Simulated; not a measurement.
# Mo₂N: field gradients at two levels of theory

Cell: a COD entry, its atoms then relaxed with PBE in this cell.

Space group I4_1/amd:1 (No. 141); a = 4.2000, c = 8.0000 Å.

```csv
site,Wyckoff,site symmetry,x,y,z
Mo,8e,2mm.,0.0000,0.0000,0.2610
N,4a,-4m2,0.0000,0.0000,0.0000
```

One atom of each set is listed; the run and its k-mesh use a cell of 6 atoms with edges of 4.98, 4.98, 4.98 Å.

First run. All values are calculated (DFT, PBE, plane waves and PAW, scalar-relativistic, 420 eV cutoff, Γ-centred 16×16×16 k-points, Fermi–Dirac smearing 0.05 eV), not measured.

```tsv
site	V_zz (10²¹ V/m²)	η
Mo	-4.57	0.38
N	1.34	0.00
```

Second run. The same atoms and settings, except that the functional is r2SCAN and the cutoff is 500 eV.

**Question.** Given the first result, estimate the second.

**Answer.** 

```json
{"site": "Mo", "V_zz": "-4.15", "η": "0.52", "change of V_zz": "+0.42"}
{"site": "N", "V_zz": "1.35", "η": "0.00", "change of V_zz": "+0.01"}
```

The largest change of V_zz is on Mo, from -4.57 to -4.15. In per cent, |V_zz| changes by -9 on Mo (all sites that start above 2).

With no gap above 0.1 eV, as in a metal, the gradients can converge slowly in k. Without spin–orbit coupling (the program notes it for Mo) the gradients can shift by some per cent, and by up to a factor of two, as the program warns.
For the first run: At this cell the PBE pressure is 9 GPa, so with PBE the cell would grow if it were relaxed.
For the second run: At this cell the r2SCAN pressure is 7 GPa, so with r2SCAN the cell would grow if it were relaxed.

Time and hardware: of two timed runs behind this (inputs of 6 atoms), the shorter needed 80 s of wall time and the longer 1.9 min, on one thread of Intel Xeon 6975P-C (Granite Rapids). Launch command: `dft run input.yaml --threads 1 --pin off --max-ram 3072MiB --backend cpu --events-out ev --progress --plain --runs-dir out`. The hosts were shared, and the program was a development build.
